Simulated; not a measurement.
**AlRu: the effect of functional**

AlRu:

```
Ru Al
1.0
     3.03097    0.00000    0.00000
     0.00000    3.03097    0.00000
     0.00000    0.00000    3.03097
Ru Al
1 1
Cartesian
  1.5155 1.5155 1.5155
  0.0000 0.0000 0.0000
```

The cell isn't the ideal one: volume scaled by 1.04.

Alike in all runs:

* Program: an electronic-structure code
* Task: single point
* Potentials or basis: all-electron LAPW, scalar-relativistic
* Cutoff: 233 eV (chosen from the basis error)
* Basis error allowed: 0.001 eV/atom
* k mesh: 9 × 9 × 9
* Occupations: fermi-dirac, width 0.05 eV
* Spin: no spin polarisation

| functional | pressure (GPa) |
| --- | --- |
| LDA | -15.2 |
| PBEsol | ? |
| r2SCAN | -9.6 |

What does the run with functional PBEsol give?

Pressure -10.7 GPa.

Run times: 3 timed runs behind this (inputs of 2 atoms) took 14 to 19 s of wall time each, on one thread of Intel Xeon at 2.5 GHz (Skylake/Cascade Lake). The hosts were shared, and the program was a development build.
